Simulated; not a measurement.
Crystal: TiTeSe.

```
CELL_PARAMETERS angstrom
3.68513 0.00000 0.00000
-1.84256 3.19141 0.00000
0.00000 0.00000 6.63475
ATOMIC_POSITIONS crystal
Te 0.66667 0.33333 0.25167
Se 0.33333 0.66667 0.76962
Ti 0.00000 0.00000 0.97872
```

The cell comes from a database or a generator and needn't be the stable form of this composition.

Base run:

| Property | Result |
| --- | --- |
| Program | unnamed code |
| Functional | PBEsol |
| Potentials or basis | all-electron PAW datasets made for the crystal |
| Cutoff | 320 eV |
| Density cutoff | 1280 eV |
| k mesh | 8 × 8 × 4 |
| Occupations | fermi-dirac, width 0.05 eV |
| Spin | no spin polarisation |

Its results: pressure -2.7 GPa; largest force 0.103 eV/Å.

Q: The run is repeated on the same cell with these changes: potentials or basis from all-electron PAW datasets made for the crystal to all-electron LAPW, non-relativistic; cutoff from 320 eV to 248 eV; density cutoff from 1280 eV to 994 eV. What comes out?

A: Pressure -2.2 GPa; largest force 0.145 eV/Å.

Caveats: this functional lacks dispersion, which binds the layers, so the pressure and a relaxed spacing across them are unreliable; relativity is left out, which matters for the heavier elements (some runs).

Not every run made on this cell is shown here.

Cost: of two timed runs behind this (PBEsol band structure; inputs of 3 atoms), the shorter took 24 s of wall time and the longer 33 s, on 2 threads of Arm Neoverse V1. Launch command: `dft run input.yaml --threads 2 --pin off --max-ram 8192MiB --backend cpu --events-out ev --progress --plain --runs-dir out`. The hosts were shared with other jobs. The program was a development build.
